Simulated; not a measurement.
**In$_{2}$HgSe$_{4}$: relaxation**

The command:

```bash
dft run input.yaml --threads 1 --pin off --max-ram 2560MiB --backend cpu --events-out ev --progress --plain --runs-dir out
```

Input:

```yaml
crystal:
  lattice:
    - [0.0, 5.853878, 0.0]
    - [5.853878, 0.0, 0.0]
    - [2.926939, 2.926939, -5.991998]
  atoms:
    - { symbol: Se, position: [0.367, 0.407, 0.726] }
    - { symbol: Se, position: [0.593, 0.093, 0.274] }
    - { symbol: Se, position: [0.907, 0.867, 0.726] }
    - { symbol: Se, position: [0.133, 0.633, 0.274] }
    - { symbol: Hg, position: [0.0, 0.0, 0.0] }
    - { symbol: In, position: [0.75, 0.25, 0.5] }
    - { symbol: In, position: [0.5, 0.5, 0.0] }
  symmetry: { tolerance: 0.0003 }
kpoints:
  mp_grid: { grid: [4, 4, 4], shift: [0, 0, 0] }
magnetization:
  spin_polarized: false
scf:
  occupations: { method: gaussian, width: 0.01 }
hamiltonian:
  pseudopotentials: { kind: paw }
  xc: pbe
basis:
  ecutwfc: 420
output:
  forces: true
  stress: true
  eigenvalues: true
  write_density: true
  write_potential: true
  elf: true
  volumetric_format: npy
relax:
  max_steps: 40
  cell: {}
```

Origin of the cell: a database entry, scaled a little.

Output (shortened):

```
SCF iter   1: F=—  HF=-46888.632155 eV  Δρ=7.04e-4  dr2=1.18e-3  defer=1
SCF iter   2: F=—  HF=-46888.634630 eV  Δρ=3.71e-4  dr2=2.32e-4  defer=66
SCF iter   3: F=—  HF=-46888.634910 eV  Δρ=1.15e-4  dr2=2.63e-5  defer=66
SCF iter   4: F=—  HF=-46888.634986 eV  Δρ=3.80e-5  dr2=4.42e-6  defer=66
SCF iter   5: F=—  HF=-46888.634993 eV  Δρ=1.27e-5  dr2=3.21e-7  defer=66
SCF iter   6: F=-46888.634993 eV  HF=-46888.634993 eV  Δρ=3.70e-6  dr2=3.51e-8
relax step   1: F+E_penalty+E_count = -46888.634993 eV  Δ(F+E_penalty+E_count) = +0.000e0 eV  max|allowed force component| = 3.700e-1 eV/Å  Δτ_max = 0.0000 Å  P = +1.662 GPa  Ω = 205.333 Å³ […]
relax step   2: F+E_penalty+E_count = -46888.682569 eV  Δ(F+E_penalty+E_count) = -4.758e-2 eV  max|allowed force component| = 2.651e-1 eV/Å  Δτ_max = 0.0805 Å  P = -0.648 GPa  Ω = 216.565 Å³ […]
relax step   3: F+E_penalty+E_count = -46888.711847 eV  Δ(F+E_penalty+E_count) = -2.928e-2 eV  max|allowed force component| = 2.209e-2 eV/Å  Δτ_max = 0.0347 Å  P = -0.106 GPa  Ω = 213.952 Å³ […]
relax step   4: F+E_penalty+E_count = -46888.713477 eV  Δ(F+E_penalty+E_count) = -1.630e-3 eV  max|allowed force component| = 7.075e-3 eV/Å  Δτ_max = 0.0050 Å  P = +0.015 GPa  Ω = 213.198 Å³ […]
relax step   5: F+E_penalty+E_count = -46888.713696 eV  Δ(F+E_penalty+E_count) = -2.192e-4 eV  max|allowed force component| = 5.712e-3 eV/Å  Δτ_max = 0.0046 Å  P = +0.016 GPa  Ω = 213.518 Å³ […]
relax step   6: F+E_penalty+E_count = -46888.714987 eV  Δ(F+E_penalty+E_count) = -1.290e-3 eV  max|allowed force component| = 5.674e-3 eV/Å  Δτ_max = 0.0000 Å  P = +0.012 GPa  Ω = 213.518 Å³  stress off target by 1.56e-2 GPa […]
SCF 6 converged in 8 iterations: F = -46888.714987 eV  dr2 = 4.65e-12
basis re-selected at this cell: Δ(F+E_penalty+E_count) = -1.290e-3 eV, ΔP = -0.003 GPa vs the last step (what re-selecting the basis moved, of the pressure what is left beyond the Pulay corre […]
SCF converged after 8 iterations
Free energy (F): -46888.714987 eV
Harris-Foulkes:  -46888.714987 eV  (|F-HF|=0.00e0)
Internal energy: -46888.714987 eV  (E = F + TS)
E sigma→0 (E₀):  -46888.714987 eV
Fermi energy:    6.503421 eV
--- Per-component energies (eV) ---
  E_band       = -2277.632803
  E_kinetic    = 1558.767321
  E_local      = -16795.667375  (includes V_loc(G=0)·N_el)
  E_nonlocal   = -1573.424990
  E_hartree    = 7778.826498
  E_xc         = -1064.287255
  E_vxc        = -848.838394  (∫ρ·V_xc dr)
  E_paw        = -25902.225865  (= ΣΔE_a)
  E_vpaw       = -176.120975  (= ΣTr[D̂ρ^β])
  E_aug_tail   = -0.001422  (compensation charges beyond the density's cutoff)
  E_ewald      = -10890.701899
  E_smearing   = -0.000000  (= −TS)
  Σ components = -46888.714987   (vs F -46888.714987, Δ=0.00e0)
--- Forces (eV/Å), atoms counted from 1 ---
  atom   1  Se     0.005674     0.000919     0.004637
  atom   2  Se     0.000919    -0.005674    -0.004637
  atom   3  Se    -0.005674    -0.000919     0.004637
  atom   4  Se    -0.000919     0.005674    -0.004637
  atom   5  Hg    -0.000000    -0.000000     0.000000
  atom   6  In    -0.000000    -0.000000     0.000000
  atom   7  In    -0.000000    -0.000000     0.000000
  max |Σ_I F_I| component: 2.57e-17 eV/Å
--- Stress (GPa, compression-positive) ---
        0.015611      -0.000000      -0.000000
        0.000000       0.015611       0.000000
       -0.000000       0.000000       0.006150
  P = ⅓ Tr σ = 0.0125 GPa (0.125 kbar)
--- Relaxed structure (5 steps of the walk, 5 accepted, 1 SCFs on fresh bases) ---
  F+E_penalty+E_count = -46888.714987 eV   max|allowed force component| = 5.674e-3 eV/Å   (the final SCF, on the basis selected at the relaxed cell)
  cell:  # Å, volume = 213.5180 Å³
    - [0.0, 6.013703, 0.0]
    - [6.013703, 0.0, 1.364e-17]
    - [3.006851, 3.006851, -5.904057]
  atoms:
    - { symbol: Se, position: [0.374320, 0.410807, 0.725845] }
    - { symbol: Se, position: [0.589193, 0.100165, 0.274155] }
    - { symbol: Se, position: [0.899835, 0.863348, 0.725845] }
    - { symbol: Se, position: [0.136652, 0.625680, 0.274155] }
    - { symbol: Hg, position: [-1.956e-19, -4.496e-19, 0.0] }
    - { symbol: In, position: [0.75, 0.25, 0.500000] }
    - { symbol: In, position: [0.5, 0.5, 0.0] }
```

Caveats: no spin-orbit coupling, though heavy elements are present; the relaxation held the start's symmetry, so the end may be a saddle point.

Time: 120 s of wall time on 1 CPU thread(s) of a shared host, from the program's own first density.
